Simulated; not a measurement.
**AlCu3: what symmetry allows forces and stress to be**

```
Al Cu
1.0
     0.00000    2.97468    2.97468
     2.88804    0.00000    2.97468
     2.88804    2.97468    0.00000
Al Cu
1 3
Direct
  0.95228 0.04772 0.04772
  0.46140 0.53860 0.53860
  0.29316 0.20684 0.20684
  0.79316 0.70684 0.70684
```

All numbers below come from DFT PBE, scalar-relativistic, plane waves, PAW.

Plane waves to 420 eV, a k mesh through Γ of 12×12×12 on the computed 4-atom cell and Gaussian smearing (0.10 eV); no spin polarisation.

This distorted cell has space group I4mm, with 8 operations.

Q: Without a calculation: in which directions can each atom feel a force?

A: A force must be left unchanged by every operation that keeps its atom in place, so it lies in the space that those operations leave fixed. Atoms that the group maps onto each other feel forces of one size.
```csv
atom,site symmetry,operations at the site,equivalent to atom,allowed force (Cartesian)
Al1,4mm,8,1,"along (1.00, 0.00, 0.00)"
Cu2,4mm,8,2,"along (1.00, 0.00, 0.00)"
Cu3,2mm.,4,3,"along (1.00, 0.00, 0.00)"
Cu4,2mm.,4,3,"along (1.00, 0.00, 0.00)"
```

That leaves 3 independent force components of 12, tied by 1 condition that the forces sum to zero, so 2 remain. A relaxation in this cell that keeps the symmetry moves the atoms in these directions alone.

Q: And the stress tensor?

A: It must be invariant under the point group, which leaves 2 independent components: yz, xz, xy vanish; yy = zz.

Q: Do the computed values obey this?

A: Yes. Forces (eV/Å):
```
Al1 -2.625  0.000  0.000
Cu2 -1.882  0.000  0.000
Cu3  2.254  0.000  0.000
Cu4  2.254  0.000  0.000
```

Stress (GPa, compression positive, xx yy zz yz xz xy): 0.26 14.79 14.79 0.00 0.00 0.00. The program imposes the same operations on density, forces and stress, so this confirms the analysis and is no independent test of the calculation.

Time and hardware: the PBE single point behind this (4 atoms in its input) took 46 s (wall time) on one thread (processor not recorded). The program was a development build.
